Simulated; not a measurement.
## HfS2: equation of state with LDA

HfS2:

```
CELL_PARAMETERS angstrom
3.63966 0.00000 0.00000
-1.81983 3.15204 0.00000
0.00000 0.00000 6.05556
ATOMIC_POSITIONS crystal
Hf 0.00000 0.00000 0.00000
S 0.33333 0.66667 0.23605
S 0.66667 0.33333 0.76395
```

The cell is a database's computed one.

```json
{
  "Program": "unnamed code",
  "Task": "equation of state",
  "Functional": "LDA",
  "Potentials or basis": "all-electron LAPW, scalar-relativistic",
  "Basis error allowed": "0.002 eV/atom",
  "k mesh": "8 × 8 × 5",
  "Occupations": "fermi-dirac, width 0.05 eV",
  "Spin": "no spin polarisation"
}
```

The equilibrium volume is 22.23 Å³/atom, the bulk modulus at fixed shape and positions is 103 GPa and the pressure derivative of the bulk modulus is 4.0.

Energy against volume, from the lowest point:
| volume (Å³/atom) | energy (meV/atom) |
| --- | --- |
| 21.768 | 3.10 |
| 22.231 | 0.00 |
| 22.694 | 3.02 |
| 23.157 | 11.64 |
| 23.620 | 25.28 |
| 24.084 | 43.43 |
| 24.547 | 65.65 |

All runs of the series together: 59 s on 2 threads of AMD EPYC 7R13 Processor (Zen 3), with other jobs on the host.

Caveat: the cell was scaled at fixed shape and fractional positions, which overstates the stiffness of a crystal with free parameters, most of all of layers and chains. The run has no spin-orbit coupling, so splittings on Hf are missing.
